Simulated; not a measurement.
NiI2:

```xyz
3
Lattice="1.9460 1.1235 6.5447 -1.9460 1.1235 6.5447 0.0000 -2.2470 6.5447" Properties=species:S:1:pos:R:3 pbc="T T T"
I     0.0000    0.0000   14.7255
I     0.0000    0.0000    4.9085
Ni    0.0000    0.0000    0.0000
```

```yaml
Program: an electronic-structure code
Task: relaxation of cell and atoms
Functional: PBEsol
Dispersion: D4
Potentials_or_basis: built-in PAW
Cutoff: "420 eV (not typed: the program's choice for these potentials)"
k_mesh: 8 × 8 × 8
Occupations: fermi-dirac, width 0.05 eV
Spin: collinear spin, ferromagnetic start
Starting_moments: "[0.0, 0.0, 1.0] μB"
```

At the start: volume 28.62 Å³/atom.

**Question.** How do energy, volume and symmetry change on relaxing?

**Answer.** It ends after 6 steps and the volume is 26.14 Å³/atom (-8.6 %); space group R-3m (No. 166, to 0.05 Å); moment 1.73 μB per cell.

Step by step:
| step | energy change (eV) | largest force (eV/Å) | volume (Å³) |
| --- | --- | --- | --- |
| 1 | 0.0000 | 1.0170 | 85.85 |
| 2 | -0.1603 | 0.5510 | 83.08 |
| 3 | -0.2092 | 0.0780 | 80.01 |
| 4 | -0.2120 | 0.0188 | 78.72 |
| 5 | -0.2122 | 0.0003 | 78.43 |
| 6 | -0.2104 | 0.0002 | 78.43 |

Final structure:
```
CELL_PARAMETERS angstrom
1.90849 1.10187 6.21598
-1.90849 1.10187 6.21598
0.00000 -2.20373 6.21598
ATOMIC_POSITIONS crystal
I 0.74620 0.74620 0.74620
I 0.25380 0.25380 0.25380
Ni 0.00000 0.00000 0.00000
```

Caveat: the plane-wave basis is chosen anew once the cell has moved, so the energies of steps on either side of that aren't comparable; the PAW data sets come from PBE, with cores solved anew for the run's functional, which leaves a small shift of forces and pressure.

Run time: the PBEsol+D4 cell relaxation behind this (3 atoms in its input) took 2.2 min of wall time on 2 threads of Intel Xeon at 2.5 GHz (Skylake/Cascade Lake), with a peak memory of 0.6 GiB. Launch command: `dft run input.yaml --threads 2 --pin off --max-ram 5632MiB --backend cpu --events-out ev --progress --plain --runs-dir out`. The host was shared with other jobs. The program was a development build.
